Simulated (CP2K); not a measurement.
# MgTl under changes of volume

One of the cells (23.877 Å³/atom); the others are scaled copies at fixed shape and fractional positions:

```
Tl Mg
1.0
     3.62800    0.00000    0.00000
     0.00000    3.62800    0.00000
     0.00000    0.00000    3.62800
Tl Mg
1 1
Direct
  0.50000 0.50000 0.50000
  0.00000 0.00000 0.00000
```

```yaml
Program: CP2K 2026.2
Functional: PBEsol
Potentials_or_basis: POTENTIAL_UZH Tl GTH-PBE-q13, Mg GTH-PBE-q10; TZVP-MOLOPT-PBE-GTH basis
Density_cutoff: 19048 eV
k_mesh: 7 × 7 × 7
Occupations: fermi-dirac, width 0.05 eV
Spin: no spin polarisation
```

| volume (Å³/atom) | energy over the lowest point (meV/atom) | pressure (GPa) |
| --- | --- | --- |
| 22.444 | ? | ? |
| 22.922 | 4.64 | 1.8 |
| 23.399 | 0.91 | 0.8 |
| 23.877 | 0.00 | -0.1 |
| 24.354 | 3.73 | -0.9 |
| 24.832 | 7.88 | -1.6 |
| 25.309 | 14.00 | -2.2 |

What does the run at 22.444 Å³/atom give?

Energy over the lowest point 11.87 meV/atom; pressure 2.9 GPa.

Worked out: A Birch-Murnaghan fit of order 3 (a polynomial in V^(-2/3)) to the other rows has its minimum at 23.65 Å³/atom with B0 = V·E''(V) = 56 GPa (rough, since the energies scatter). It gives 14.10 meV/atom at 22.444 Å³/atom, against the run's 11.87, and -dE/dV = 4.2 GPa, against 2.9.

Energies are extrapolated to zero smearing.

Caveats: the potentials were made for another functional, which shifts forces and pressure; the basis of atomic orbitals isn't converged, which shifts pressures, moduli and gaps.

Cost: 7 timed runs behind this (PBEsol single point; inputs of 2 atoms) took 33 to 44 s of wall time each (median 35 s), on one thread of Arm Neoverse V1. Launch command: `OMP_NUM_THREADS=1 cp2k.psmp -i mgtl_eos.inp -o mgtl_eos.out`. The hosts were shared with other jobs.
